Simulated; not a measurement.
# Cu$_{2}$Te: experiment and calculation

**Measured values to compare with.**

From “Synergistic effect of band convergence and carrier transport on enhancing the thermoelectric performance of Ga doped Cu2Te at medium temperatures”, 2019, pmc:6547728, for a powder of Cu2Te: lattice constant a 8.33 Å; lattice constant c 7.22 Å.

The results are compared with them further down.

Method: DFT r2SCAN, scalar-relativistic, plane waves, PAW.

Plane waves to 500 eV, a k mesh through Γ of 12×12×4 on the computed 6-atom cell and Gaussian smearing (0.10 eV); no spin polarisation.

Relaxed structure, symmetry kept:

```yaml
crystal:
  lattice:
    - [4.26450, 0.00000, 0.00000]
    - [-2.13225, 3.69317, 0.00000]
    - [0.00000, 0.00000, 8.82370]
  atoms:
    - { symbol: Cu, position: [0.66667, 0.33333, 0.14485] }
    - { symbol: Cu, position: [0.33333, 0.66667, 0.14485] }
    - { symbol: Cu, position: [0.33333, 0.66667, 0.85515] }
    - { symbol: Cu, position: [0.66667, 0.33333, 0.85515] }
    - { symbol: Te, position: [0.00000, 0.00000, 0.25498] }
    - { symbol: Te, position: [0.00000, 0.00000, 0.74502] }
```

| Item | Value |
| --- | --- |
| Space group | P6/mmm (No. 191) |
| Volume per atom | 156.3 bohr³ |
| Formation energy from the elements' standard states (uncorrected) | +0.083 eV/atom |
| Generalised Kohn–Sham band gap | none (metal) |
| Density of states at the Fermi level | 2.05 states/eV per cell |
| Löwdin character within 0.5 eV of the Fermi level | Te 5p 44 %, Cu 3d 20 %, Cu 4s 19 %, unprojected 17 % |
| Bader charges (e) | Cu (4 in the cell) 0.14, Te (2 in the cell) -0.28 |

Spin-orbit coupling is left out, which matters for the bands of heavy elements. The cell holds layers, and where no dispersion correction was added their binding is poorly described.

Against the measured lattice constant a of Cu2Te, 8.33 Å (powder; quoted in the paper above), the calculated 4.265 Å is off by -48.8 %. So large a difference can come from the functional (as between layers that it hardly binds), but also from another choice of axes, another phase or a misread value. The measured value has few digits, which limits the comparison. A measured lattice constant c of Cu2Te is 7.22 Å (powder; quoted in the paper above); the calculated 8.824 Å misses it by +22.2 %. The calculation is for 0 K without zero-point motion.

Cost: 1 run of about 4.8 core-minutes, on Arm Neoverse V1 (shared hosts).